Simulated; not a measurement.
## CuI under changes of volume

One of the cells (28.854 Å³/atom); the others are scaled copies at fixed shape and fractional positions:

```
CELL_PARAMETERS angstrom
2.20742 1.27445 6.83777
-2.20742 1.27445 6.83777
0.00000 -2.54890 6.83777
ATOMIC_POSITIONS crystal
I 0.50000 0.50000 0.50000
I 0.00000 0.00000 0.00000
Cu 0.87701 0.87701 0.87701
Cu 0.12298 0.12298 0.12298
```

Measurements of this composition are mostly on another form, of space group No. 216.

| Item | Value |
| --- | --- |
| Program | unnamed code |
| Functional | PBE |
| Potentials or basis | built-in PAW |
| Cutoff | 420 eV (not typed: the program's choice for these potentials) |
| k mesh | 7 × 7 × 7 |
| Occupations | fermi-dirac, width 0.05 eV |
| Spin | no spin polarisation |

| volume (Å³/atom) | energy over the lowest point (meV/atom) | pressure (GPa) | largest force (eV/Å) |
| --- | --- | --- | --- |
| 27.123 | 22.58 | 3.5 | 0.152 |
| 27.700 | 12.01 | 2.4 | 0.100 |
| 28.277 | 4.98 | 1.5 | 0.052 |
| 28.854 | 1.10 | 0.7 | 0.007 |
| 29.432 | 0.00 | 0.0 | 0.035 |
| 30.009 | ? | ? | ? |
| 30.586 | 4.90 | -1.3 | 0.111 |

What does the run at 30.009 Å³/atom give?

Energy over the lowest point 1.35 meV/atom; pressure -0.7 GPa; largest force 0.074 eV/Å.

Worked out: A Birch-Murnaghan fit of order 3 (a polynomial in V^(-2/3)) to the other rows has its minimum at 29.39 Å³/atom with B0 = V·E''(V) = 35 GPa and B' = 5.2 at fixed shape and positions, which overstates the stiffness. It gives 1.36 meV/atom at 30.009 Å³/atom, against the run's 1.35, and -dE/dV = -0.7 GPa, against -0.7.

Energies are extrapolated to zero smearing.

Caveats: the run has no spin polarisation.

Timing: 7 timed runs behind this (PBE single point; inputs of 4 atoms) needed 11 to 17 s of wall time each (median 13 s), on 2 threads of Intel Xeon at 2.5 GHz (Skylake/Cascade Lake). Launch command: `dft run input.yaml --threads 2 --pin off --max-ram 5120MiB --backend cpu --events-out ev --progress --plain --runs-dir out`. The hosts were shared with other jobs. The program was a development build.
